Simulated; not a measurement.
A plane-wave DFT run (scalar-relativistic PAW potentials unless the input names others): input and command.

```yaml
crystal:
  lattice:
    - [6.0479935764, -2.0516438417, 0.0125470288]
    - [6.0479935764, 2.0516438417, 0.0125470288]
    - [-3.9587800671, 0.0, 5.6745287265]
  atoms:
    - { symbol: Xx, position: [0.5185743274, 0.5185743274, 0.4999178601] }
    - { symbol: Al, position: [0.1742225492, 0.1742225492, 0.8504804746] }
    - { symbol: Al, position: [0.8629261056, 0.8629261056, 0.1493552456] }
    - { symbol: Al, position: [0.3967719191, 0.3967719191, 0.7615646737] }
    - { symbol: Al, position: [0.6403767357, 0.6403767357, 0.2382710465] }
    - { symbol: Cu, position: [0.0, 0.0, 0.0] }
    - { symbol: Cu, position: [0.2581512348, 0.2581512348, 0.2754721311] }
    - { symbol: Cu, position: [0.7418487652, 0.7418487652, 0.7245278689] }
    - { symbol: Cu, position: [0.1090152648, 0.1090152648, 0.4460938129] }
    - { symbol: Cu, position: [0.8909847352, 0.8909847352, 0.5539061871] }
basis:
  ecutwfc: 420
kpoints:
  mp_grid: { grid: [10, 10, 8] }
hamiltonian:
  xc: pbe
scf:
  occupations: { method: gaussian, width: 0.15 }
  max_iter: 100
output:
  forces: true
  eigenvalues: true
  stress: true
```

```bash
dft run input.yaml --threads 2 --pin off --max-ram 5120MiB --backend cpu --events-out ev --progress --plain --runs-dir out
```

**Question.** What will the program do with this input?

**Answer.** The program refuses it, because of an unknown element (crystal.atoms[0].symbol: "Al" → "Xx"). With the sound run's settings it is accepted.

Abridged log:
```
Error: YAML parse error: error: line 7 column 17: `Xx` is not an element symbol (H … Og, case-exact)
 --> <input>:7:17
  |
5 |     - [-3.9587800671, 0.0, 5.6745287265]
6 |   atoms:
7 |     - { symbol: Xx, position: [0.5185743274, 0.5185743274, 0.4999178601] }
  |                 ^ `Xx` is not an element symbol (H … Og, case-exact)
8 |     - { symbol: Al, position: [0.1742225492, 0.1742225492, 0.8504804746] }
9 |     - { symbol: Al, position: [0.8629261056, 0.8629261056, 0.1493552456] }
  |
```